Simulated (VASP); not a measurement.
# GaP: thermal expansion

GaP, F-43m (no. 216), 216 atoms in the cell. PBE, molecular dynamics; PAW potentials Ga, P (PBE set).

Ensemble: NpT; Forces from: machine-learned force field; Force field trained on: 32 atoms, 2x2x2 mesh; Temperatures (K): 125, 250, 375, 500.

## Input

INCAR.step1:
```
IBRION = 0
ISIF = 3
ISYM = 0
LANGEVIN_GAMMA = 5 5
LANGEVIN_GAMMA_L = 5
MDALGO = 3
ML_LMLFF = T
ML_MODE = run
ML_OUTBLOCK = 10
NSW = 15000
PMASS = 500
POTIM = 2.0
RANDOM_SEED = 751620 0 0
TEBEG = 125
TEEND = 125
```

INCAR.step2, as INCAR.step1 but for:
```
- TEBEG = 125
- TEEND = 125
+ TEBEG = 250
+ TEEND = 250
```

INCAR.step3 to INCAR.step4 change the same tags again: TEBEG = 375, 500; TEEND = 375, 500.

KPOINTS:
```
k-points
0
Gamma
  1 1 1
```

POSCAR.step1:
```
GaP
1.0
   16.3515000000      0.0000000000      0.0000000000
    0.0000000000     16.3515000000      0.0000000000
    0.0000000000      0.0000000000     16.3515000000
Ga P
108 108
Direct
    0.0000000000      0.0000000000      0.0000000000
    0.0000000000      0.0000000000      0.3333333333
    0.0000000000      0.0000000000      0.6666666667
    0.0000000000      0.3333333333      0.0000000000
    0.0000000000      0.3333333333      0.3333333333
    0.0000000000      0.3333333333      0.6666666667
    0.0000000000      0.6666666667      0.0000000000
    0.0000000000      0.6666666667      0.3333333333
    0.0000000000      0.6666666667      0.6666666667
    0.3333333333      0.0000000000      0.0000000000
    0.3333333333      0.0000000000      0.3333333333
    0.3333333333      0.0000000000      0.6666666667
    0.3333333333      0.3333333333      0.0000000000
    0.3333333333      0.3333333333      0.3333333333
    0.3333333333      0.3333333333      0.6666666667
    0.3333333333      0.6666666667      0.0000000000
    0.3333333333      0.6666666667      0.3333333333
    0.3333333333      0.6666666667      0.6666666667
    0.6666666667      0.0000000000      0.0000000000
    0.6666666667      0.0000000000      0.3333333333
    0.6666666667      0.0000000000      0.6666666667
    0.6666666667      0.3333333333      0.0000000000
    0.6666666667      0.3333333333      0.3333333333
    0.6666666667      0.3333333333      0.6666666667
    0.6666666667      0.6666666667      0.0000000000
    0.6666666667      0.6666666667      0.3333333333
    0.6666666667      0.6666666667      0.6666666667
    0.0000000000      0.1666666667      0.1666666667
    0.0000000000      0.1666666667      0.5000000000
    0.0000000000      0.1666666667      0.8333333333
    0.0000000000      0.5000000000      0.1666666667
    0.0000000000      0.5000000000      0.5000000000
    0.0000000000      0.5000000000      0.8333333333
    0.0000000000      0.8333333333      0.1666666667
    0.0000000000      0.8333333333      0.5000000000
    0.0000000000      0.8333333333      0.8333333333
    0.3333333333      0.1666666667      0.1666666667
    0.3333333333      0.1666666667      0.5000000000
    0.3333333333      0.1666666667      0.8333333333
    0.3333333333      0.5000000000      0.1666666667
    0.3333333333      0.5000000000      0.5000000000
    0.3333333333      0.5000000000      0.8333333333
    0.3333333333      0.8333333333      0.1666666667
    0.3333333333      0.8333333333      0.5000000000
    0.3333333333      0.8333333333      0.8333333333
    0.6666666667      0.1666666667      0.1666666667
    0.6666666667      0.1666666667      0.5000000000
    0.6666666667      0.1666666667      0.8333333333
    0.6666666667      0.5000000000      0.1666666667
    0.6666666667      0.5000000000      0.5000000000
    0.6666666667      0.5000000000      0.8333333333
    0.6666666667      0.8333333333      0.1666666667
    0.6666666667      0.8333333333      0.5000000000
    0.6666666667      0.8333333333      0.8333333333
    0.1666666667      0.0000000000      0.1666666667
    0.1666666667      0.0000000000      0.5000000000
    0.1666666667      0.0000000000      0.8333333333
    0.1666666667      0.3333333333      0.1666666667
    0.1666666667      0.3333333333      0.5000000000
    0.1666666667      0.3333333333      0.8333333333
    0.1666666667      0.6666666667      0.1666666667
    0.1666666667      0.6666666667      0.5000000000
    0.1666666667      0.6666666667      0.8333333333
    0.5000000000      0.0000000000      0.1666666667
    0.5000000000      0.0000000000      0.5000000000
    0.5000000000      0.0000000000      0.8333333333
    0.5000000000      0.3333333333      0.1666666667
    0.5000000000      0.3333333333      0.5000000000
    0.5000000000      0.3333333333      0.8333333333
[... 95 lines left out ...]
    0.2500000000      0.0833333333      0.9166666667
    0.2500000000      0.4166666667      0.2500000000
    0.2500000000      0.4166666667      0.5833333333
    0.2500000000      0.4166666667      0.9166666667
    0.2500000000      0.7500000000      0.2500000000
    0.2500000000      0.7500000000      0.5833333333
    0.2500000000      0.7500000000      0.9166666667
    0.5833333333      0.0833333333      0.2500000000
    0.5833333333      0.0833333333      0.5833333333
    0.5833333333      0.0833333333      0.9166666667
    0.5833333333      0.4166666667      0.2500000000
    0.5833333333      0.4166666667      0.5833333333
    0.5833333333      0.4166666667      0.9166666667
    0.5833333333      0.7500000000      0.2500000000
    0.5833333333      0.7500000000      0.5833333333
    0.5833333333      0.7500000000      0.9166666667
    0.9166666667      0.0833333333      0.2500000000
    0.9166666667      0.0833333333      0.5833333333
    0.9166666667      0.0833333333      0.9166666667
    0.9166666667      0.4166666667      0.2500000000
    0.9166666667      0.4166666667      0.5833333333
    0.9166666667      0.4166666667      0.9166666667
    0.9166666667      0.7500000000      0.2500000000
    0.9166666667      0.7500000000      0.5833333333
    0.9166666667      0.7500000000      0.9166666667
    0.2500000000      0.2500000000      0.0833333333
    0.2500000000      0.2500000000      0.4166666667
    0.2500000000      0.2500000000      0.7500000000
    0.2500000000      0.5833333333      0.0833333333
    0.2500000000      0.5833333333      0.4166666667
    0.2500000000      0.5833333333      0.7500000000
    0.2500000000      0.9166666667      0.0833333333
    0.2500000000      0.9166666667      0.4166666667
    0.2500000000      0.9166666667      0.7500000000
    0.5833333333      0.2500000000      0.0833333333
    0.5833333333      0.2500000000      0.4166666667
    0.5833333333      0.2500000000      0.7500000000
    0.5833333333      0.5833333333      0.0833333333
    0.5833333333      0.5833333333      0.4166666667
    0.5833333333      0.5833333333      0.7500000000
    0.5833333333      0.9166666667      0.0833333333
    0.5833333333      0.9166666667      0.4166666667
    0.5833333333      0.9166666667      0.7500000000
    0.9166666667      0.2500000000      0.0833333333
    0.9166666667      0.2500000000      0.4166666667
    0.9166666667      0.2500000000      0.7500000000
    0.9166666667      0.5833333333      0.0833333333
    0.9166666667      0.5833333333      0.4166666667
    0.9166666667      0.5833333333      0.7500000000
    0.9166666667      0.9166666667      0.0833333333
    0.9166666667      0.9166666667      0.4166666667
    0.9166666667      0.9166666667      0.7500000000
```

Commands (each step's output is kept before the next begins):
```
cat potpaw_PBE.64/Ga/POTCAR potpaw_PBE.64/P/POTCAR > POTCAR
cp ../ML_FF ML_FF
cp INCAR.step1 INCAR
cp POSCAR.step1 POSCAR
mpirun -np 8 vasp_std > vasp.out
cp CONTCAR POSCAR
cp ../ML_FF ML_FF
cp INCAR.step2 INCAR
mpirun -np 8 vasp_std > vasp.out
cp CONTCAR POSCAR
cp ../ML_FF ML_FF
cp INCAR.step3 INCAR
mpirun -np 8 vasp_std > vasp.out
cp CONTCAR POSCAR
cp ../ML_FF ML_FF
cp INCAR.step4 INCAR
mpirun -np 8 vasp_std > vasp.out
```

## Result

- Volume expansion (1/K): 0.0000240
- Heat capacity at constant pressure (kB/atom): 3.07
- Force error on the training data (eV/Å): 0.013
- Energy error on the training data (eV/atom): 0.0003

Averages by temperature:

| Temperature (K) | Volume (Å³/atom) | ± (Å³/atom) | Enthalpy less the first (meV/atom) | Mean square amplitude (Å²) | State |
|---|---|---|---|---|---|
| 125 | 21.214 | 0.002 | 0.0 | 0.0076 | solid |
| 250 | 21.277 | 0.003 | 32.8 | 0.0155 | solid |
| 375 | 21.341 | 0.003 | 65.9 | 0.0237 | solid |
| 500 | 21.406 | 0.004 | 99.2 | 0.0322 | solid |

REPORT:
```
MDALGO =   3
        LANGEVIN_GAMMA =     5.000    5.000
      LANGEVIN_GAMMA_L =     5.000
               SCALING =       0
                 CNEXP =     9.000   14.000
                 PMASS =   500.00000
   LATTICE_CONSTRAINTS =   T T T (X,Y,Z) = 9 degree(s) of freedom
           RANDOM_SEED =            751620                0                0

   original number of atomic DOF:        648
   number of independent constraints:      0
   number of active DOF:                 648

  Atomic velocities initialized by STEP_tb

  Lattice velocities initialized by STEP_tb

========================================
         MD step No.      10
========================================

   p_b>      0.000      0.060      2.925      2.985

   t_b>    500.000    443.325    145.563    439.246

  >Energies
                    E_tot             E_pot             E_kin               EPS                ES
   e_b>   -0.96006759E+03   -0.97250181E+03    0.12434226E+02    0.00000000E+00    0.00000000E+00

           RANDOM_SEED =            751620            14454                0

[... steps left out ...]

========================================
         MD step No.   15000
========================================

   p_b>      0.000     -2.678      3.723      1.045

   t_b>    500.000    570.489    780.215    573.362

  >Energies
                    E_tot             E_pot             E_kin               EPS                ES
   e_b>   -0.95354427E+03   -0.96977507E+03    0.16230798E+02    0.00000000E+00    0.00000000E+00

           RANDOM_SEED =            751620           711314               19
```

REPORT.step1:
```
MDALGO =   3
        LANGEVIN_GAMMA =     5.000    5.000
      LANGEVIN_GAMMA_L =     5.000
               SCALING =       0
                 CNEXP =     9.000   14.000
                 PMASS =   500.00000
   LATTICE_CONSTRAINTS =   T T T (X,Y,Z) = 9 degree(s) of freedom
           RANDOM_SEED =            751620                0                0

   original number of atomic DOF:        648
   number of independent constraints:      0
   number of active DOF:                 648

  Atomic velocities initialized by STEP_tb

  Lattice velocities initialized by STEP_tb

========================================
         MD step No.      10
========================================

   p_b>      0.000     37.054      0.408     37.462

   t_b>    125.000     55.557    946.257     67.758

  >Energies
                    E_tot             E_pot             E_kin               EPS                ES
   e_b>   -0.97990243E+03   -0.98182054E+03    0.19181128E+01    0.00000000E+00    0.00000000E+00

           RANDOM_SEED =            751620            14454                0

[... steps left out ...]

========================================
         MD step No.   15000
========================================

   p_b>      0.000     -0.750      0.900      0.149

   t_b>    125.000    136.615    202.421    137.516

  >Energies
                    E_tot             E_pot             E_kin               EPS                ES
   e_b>   -0.97806249E+03   -0.98195531E+03    0.38928215E+01    0.00000000E+00    0.00000000E+00

           RANDOM_SEED =            751620           711314               19
```

REPORT.step2:
```
MDALGO =   3
        LANGEVIN_GAMMA =     5.000    5.000
      LANGEVIN_GAMMA_L =     5.000
               SCALING =       0
                 CNEXP =     9.000   14.000
                 PMASS =   500.00000
   LATTICE_CONSTRAINTS =   T T T (X,Y,Z) = 9 degree(s) of freedom
           RANDOM_SEED =            751620                0                0

   original number of atomic DOF:        648
   number of independent constraints:      0
   number of active DOF:                 648

  Atomic velocities initialized by STEP_tb

  Lattice velocities initialized by STEP_tb

========================================
         MD step No.      10
========================================

   p_b>      0.000      1.135      1.255      2.391

   t_b>    250.000    187.028     73.790    185.477

  >Energies
                    E_tot             E_pot             E_kin               EPS                ES
   e_b>   -0.97493235E+03   -0.98018285E+03    0.52505048E+01    0.00000000E+00    0.00000000E+00

           RANDOM_SEED =            751620            14454                0

[... steps left out ...]

========================================
         MD step No.   15000
========================================

   p_b>      0.000     -1.357      1.824      0.467

   t_b>    250.000    277.492    396.998    279.129

  >Energies
                    E_tot             E_pot             E_kin               EPS                ES
   e_b>   -0.97007819E+03   -0.97797981E+03    0.79016217E+01    0.00000000E+00    0.00000000E+00

           RANDOM_SEED =            751620           711314               19
```

REPORT.step3:
```
MDALGO =   3
        LANGEVIN_GAMMA =     5.000    5.000
      LANGEVIN_GAMMA_L =     5.000
               SCALING =       0
                 CNEXP =     9.000   14.000
                 PMASS =   500.00000
   LATTICE_CONSTRAINTS =   T T T (X,Y,Z) = 9 degree(s) of freedom
           RANDOM_SEED =            751620                0                0

   original number of atomic DOF:        648
   number of independent constraints:      0
   number of active DOF:                 648

  Atomic velocities initialized by STEP_tb

  Lattice velocities initialized by STEP_tb

========================================
         MD step No.      10
========================================

   p_b>      0.000      0.601      2.094      2.695

   t_b>    375.000    315.543    110.644    312.736

  >Energies
                    E_tot             E_pot             E_kin               EPS                ES
   e_b>   -0.96753445E+03   -0.97638742E+03    0.88529760E+01    0.00000000E+00    0.00000000E+00

           RANDOM_SEED =            751620            14454                0

[... steps left out ...]

========================================
         MD step No.   15000
========================================

   p_b>      0.000     -1.971      2.769      0.799

   t_b>    375.000    422.653    587.115    424.906

  >Energies
                    E_tot             E_pot             E_kin               EPS                ES
   e_b>   -0.96190792E+03   -0.97393621E+03    0.12028291E+02    0.00000000E+00    0.00000000E+00

           RANDOM_SEED =            751620           711314               19
```

OSZICAR:
```
10 T=   439. E= -.96006759E+03 F= -.97250181E+03 E0= -.97250181E+03  EK= 0.12434E+02 SP= 0.00E+00 SK= 0.00E+00
     20 T=   452. E= -.95996995E+03 F= -.97275262E+03 E0= -.97275262E+03  EK= 0.12783E+02 SP= 0.00E+00 SK= 0.00E+00
     30 T=   469. E= -.96023292E+03 F= -.97351838E+03 E0= -.97351838E+03  EK= 0.13285E+02 SP= 0.00E+00 SK= 0.00E+00
     40 T=   425. E= -.96015565E+03 F= -.97217769E+03 E0= -.97217769E+03  EK= 0.12022E+02 SP= 0.00E+00 SK= 0.00E+00
     50 T=   431. E= -.96015840E+03 F= -.97234796E+03 E0= -.97234796E+03  EK= 0.12190E+02 SP= 0.00E+00 SK= 0.00E+00
     60 T=   437. E= -.96040274E+03 F= -.97277277E+03 E0= -.97277277E+03  EK= 0.12370E+02 SP= 0.00E+00 SK= 0.00E+00
     70 T=   448. E= -.96054887E+03 F= -.97323168E+03 E0= -.97323168E+03  EK= 0.12683E+02 SP= 0.00E+00 SK= 0.00E+00
     80 T=   441. E= -.96117072E+03 F= -.97366561E+03 E0= -.97366561E+03  EK= 0.12495E+02 SP= 0.00E+00 SK= 0.00E+00
     90 T=   446. E= -.96060627E+03 F= -.97322113E+03 E0= -.97322113E+03  EK= 0.12615E+02 SP= 0.00E+00 SK= 0.00E+00
    100 T=   438. E= -.96024952E+03 F= -.97263694E+03 E0= -.97263694E+03  EK= 0.12387E+02 SP= 0.00E+00 SK= 0.00E+00
[... left out ...]
  12690 T=   518. E= -.95817348E+03 F= -.97284502E+03 E0= -.97284502E+03  EK= 0.14672E+02 SP= 0.00E+00 SK= 0.00E+00
  13080 T=   565. E= -.95447537E+03 F= -.97046984E+03 E0= -.97046984E+03  EK= 0.15994E+02 SP= 0.00E+00 SK= 0.00E+00
  13460 T=   484. E= -.95746346E+03 F= -.97117521E+03 E0= -.97117521E+03  EK= 0.13712E+02 SP= 0.00E+00 SK= 0.00E+00
  13850 T=   508. E= -.95807781E+03 F= -.97245088E+03 E0= -.97245088E+03  EK= 0.14373E+02 SP= 0.00E+00 SK= 0.00E+00
  14230 T=   484. E= -.95769045E+03 F= -.97140315E+03 E0= -.97140315E+03  EK= 0.13713E+02 SP= 0.00E+00 SK= 0.00E+00
  14620 T=   489. E= -.95734998E+03 F= -.97120420E+03 E0= -.97120420E+03  EK= 0.13854E+02 SP= 0.00E+00 SK= 0.00E+00
  15000 T=   573. E= -.95354427E+03 F= -.96977507E+03 E0= -.96977507E+03  EK= 0.16231E+02 SP= 0.00E+00 SK= 0.00E+00
```

OSZICAR.step1:
```
10 T=    68. E= -.97990243E+03 F= -.98182054E+03 E0= -.98182054E+03  EK= 0.19181E+01 SP= 0.00E+00 SK= 0.00E+00
     20 T=   119. E= -.97975756E+03 F= -.98312830E+03 E0= -.98312830E+03  EK= 0.33707E+01 SP= 0.00E+00 SK= 0.00E+00
     30 T=   129. E= -.97974710E+03 F= -.98338907E+03 E0= -.98338907E+03  EK= 0.36420E+01 SP= 0.00E+00 SK= 0.00E+00
     40 T=   128. E= -.97976563E+03 F= -.98338539E+03 E0= -.98338539E+03  EK= 0.36198E+01 SP= 0.00E+00 SK= 0.00E+00
     50 T=   117. E= -.97993167E+03 F= -.98325351E+03 E0= -.98325351E+03  EK= 0.33218E+01 SP= 0.00E+00 SK= 0.00E+00
     60 T=    78. E= -.97984284E+03 F= -.98204979E+03 E0= -.98204979E+03  EK= 0.22069E+01 SP= 0.00E+00 SK= 0.00E+00
     70 T=    93. E= -.97975907E+03 F= -.98238668E+03 E0= -.98238668E+03  EK= 0.26276E+01 SP= 0.00E+00 SK= 0.00E+00
     80 T=    92. E= -.97972741E+03 F= -.98231925E+03 E0= -.98231925E+03  EK= 0.25918E+01 SP= 0.00E+00 SK= 0.00E+00
     90 T=   106. E= -.97955096E+03 F= -.98255761E+03 E0= -.98255761E+03  EK= 0.30067E+01 SP= 0.00E+00 SK= 0.00E+00
    100 T=   118. E= -.97957311E+03 F= -.98291227E+03 E0= -.98291227E+03  EK= 0.33392E+01 SP= 0.00E+00 SK= 0.00E+00
[... left out ...]
  12690 T=   136. E= -.97889548E+03 F= -.98273362E+03 E0= -.98273362E+03  EK= 0.38381E+01 SP= 0.00E+00 SK= 0.00E+00
  13080 T=   147. E= -.97812083E+03 F= -.98228785E+03 E0= -.98228785E+03  EK= 0.41670E+01 SP= 0.00E+00 SK= 0.00E+00
  13460 T=   123. E= -.97875368E+03 F= -.98224683E+03 E0= -.98224683E+03  EK= 0.34932E+01 SP= 0.00E+00 SK= 0.00E+00
  13850 T=   122. E= -.97890838E+03 F= -.98235181E+03 E0= -.98235181E+03  EK= 0.34434E+01 SP= 0.00E+00 SK= 0.00E+00
  14230 T=   131. E= -.97890115E+03 F= -.98262002E+03 E0= -.98262002E+03  EK= 0.37189E+01 SP= 0.00E+00 SK= 0.00E+00
  14620 T=   126. E= -.97869439E+03 F= -.98226329E+03 E0= -.98226329E+03  EK= 0.35689E+01 SP= 0.00E+00 SK= 0.00E+00
  15000 T=   138. E= -.97806249E+03 F= -.98195531E+03 E0= -.98195531E+03  EK= 0.38928E+01 SP= 0.00E+00 SK= 0.00E+00
```

OSZICAR.step2:
```
10 T=   185. E= -.97493235E+03 F= -.98018285E+03 E0= -.98018285E+03  EK= 0.52505E+01 SP= 0.00E+00 SK= 0.00E+00
     20 T=   201. E= -.97465816E+03 F= -.98035394E+03 E0= -.98035394E+03  EK= 0.56958E+01 SP= 0.00E+00 SK= 0.00E+00
     30 T=   202. E= -.97465706E+03 F= -.98038349E+03 E0= -.98038349E+03  EK= 0.57264E+01 SP= 0.00E+00 SK= 0.00E+00
     40 T=   183. E= -.97442335E+03 F= -.97961318E+03 E0= -.97961318E+03  EK= 0.51898E+01 SP= 0.00E+00 SK= 0.00E+00
     50 T=   201. E= -.97432868E+03 F= -.98000571E+03 E0= -.98000571E+03  EK= 0.56770E+01 SP= 0.00E+00 SK= 0.00E+00
     60 T=   188. E= -.97430792E+03 F= -.97962128E+03 E0= -.97962128E+03  EK= 0.53134E+01 SP= 0.00E+00 SK= 0.00E+00
     70 T=   211. E= -.97428390E+03 F= -.98026478E+03 E0= -.98026478E+03  EK= 0.59809E+01 SP= 0.00E+00 SK= 0.00E+00
     80 T=   208. E= -.97447574E+03 F= -.98035648E+03 E0= -.98035648E+03  EK= 0.58807E+01 SP= 0.00E+00 SK= 0.00E+00
     90 T=   210. E= -.97410505E+03 F= -.98005340E+03 E0= -.98005340E+03  EK= 0.59484E+01 SP= 0.00E+00 SK= 0.00E+00
    100 T=   205. E= -.97390797E+03 F= -.97971841E+03 E0= -.97971841E+03  EK= 0.58104E+01 SP= 0.00E+00 SK= 0.00E+00
[... left out ...]
  12690 T=   270. E= -.97198349E+03 F= -.97962745E+03 E0= -.97962745E+03  EK= 0.76440E+01 SP= 0.00E+00 SK= 0.00E+00
  13080 T=   293. E= -.97026236E+03 F= -.97855025E+03 E0= -.97855025E+03  EK= 0.82879E+01 SP= 0.00E+00 SK= 0.00E+00
  13460 T=   246. E= -.97165970E+03 F= -.97861558E+03 E0= -.97861558E+03  EK= 0.69559E+01 SP= 0.00E+00 SK= 0.00E+00
  13850 T=   245. E= -.97197484E+03 F= -.97891315E+03 E0= -.97891315E+03  EK= 0.69383E+01 SP= 0.00E+00 SK= 0.00E+00
  14230 T=   260. E= -.97188973E+03 F= -.97924734E+03 E0= -.97924734E+03  EK= 0.73576E+01 SP= 0.00E+00 SK= 0.00E+00
  14620 T=   250. E= -.97155045E+03 F= -.97863661E+03 E0= -.97863661E+03  EK= 0.70862E+01 SP= 0.00E+00 SK= 0.00E+00
  15000 T=   279. E= -.97007819E+03 F= -.97797981E+03 E0= -.97797981E+03  EK= 0.79016E+01 SP= 0.00E+00 SK= 0.00E+00
```

OSZICAR.step3:
```
10 T=   313. E= -.96753445E+03 F= -.97638742E+03 E0= -.97638742E+03  EK= 0.88530E+01 SP= 0.00E+00 SK= 0.00E+00
     20 T=   327. E= -.96733143E+03 F= -.97659544E+03 E0= -.97659544E+03  EK= 0.92640E+01 SP= 0.00E+00 SK= 0.00E+00
     30 T=   335. E= -.96746942E+03 F= -.97696139E+03 E0= -.97696139E+03  EK= 0.94920E+01 SP= 0.00E+00 SK= 0.00E+00
     40 T=   305. E= -.96731408E+03 F= -.97593439E+03 E0= -.97593439E+03  EK= 0.86203E+01 SP= 0.00E+00 SK= 0.00E+00
     50 T=   316. E= -.96727926E+03 F= -.97622027E+03 E0= -.97622027E+03  EK= 0.89410E+01 SP= 0.00E+00 SK= 0.00E+00
     60 T=   312. E= -.96740388E+03 F= -.97622878E+03 E0= -.97622878E+03  EK= 0.88249E+01 SP= 0.00E+00 SK= 0.00E+00
     70 T=   329. E= -.96747288E+03 F= -.97679052E+03 E0= -.97679052E+03  EK= 0.93176E+01 SP= 0.00E+00 SK= 0.00E+00
     80 T=   324. E= -.96787473E+03 F= -.97705443E+03 E0= -.97705443E+03  EK= 0.91797E+01 SP= 0.00E+00 SK= 0.00E+00
     90 T=   327. E= -.96739324E+03 F= -.97666077E+03 E0= -.97666077E+03  EK= 0.92675E+01 SP= 0.00E+00 SK= 0.00E+00
    100 T=   321. E= -.96712198E+03 F= -.97621735E+03 E0= -.97621735E+03  EK= 0.90954E+01 SP= 0.00E+00 SK= 0.00E+00
[... left out ...]
  12690 T=   399. E= -.96508225E+03 F= -.97637475E+03 E0= -.97637475E+03  EK= 0.11293E+02 SP= 0.00E+00 SK= 0.00E+00
  13080 T=   434. E= -.96236305E+03 F= -.97464040E+03 E0= -.97464040E+03  EK= 0.12277E+02 SP= 0.00E+00 SK= 0.00E+00
  13460 T=   366. E= -.96457830E+03 F= -.97493932E+03 E0= -.97493932E+03  EK= 0.10361E+02 SP= 0.00E+00 SK= 0.00E+00
  13850 T=   374. E= -.96503383E+03 F= -.97562067E+03 E0= -.97562067E+03  EK= 0.10587E+02 SP= 0.00E+00 SK= 0.00E+00
  14230 T=   378. E= -.96482387E+03 F= -.97552562E+03 E0= -.97552562E+03  EK= 0.10702E+02 SP= 0.00E+00 SK= 0.00E+00
  14620 T=   372. E= -.96444580E+03 F= -.97496439E+03 E0= -.97496439E+03  EK= 0.10519E+02 SP= 0.00E+00 SK= 0.00E+00
  15000 T=   425. E= -.96190792E+03 F= -.97393621E+03 E0= -.97393621E+03  EK= 0.12028E+02 SP= 0.00E+00 SK= 0.00E+00
```

Limits: the forces come from a machine-learned force field (ML_FF) trained on 32 atoms, 2x2x2 mesh in a run that isn't shown, not from a calculation at each step; the nuclei move classically: heat capacities belong near 3 kB/atom at any temperature, so values far from it show a badly sampled run, and the expansion is too large well below the Debye temperature; under about 190 K real nuclei are frozen more than here, so expansion and heat capacity are smaller there.

VASP 6.6.1 took 709 s on 8 cores (Intel Xeon Platinum 8259CL @ 2.50GHz (Skylake/Cascade Lake)), a shared host.
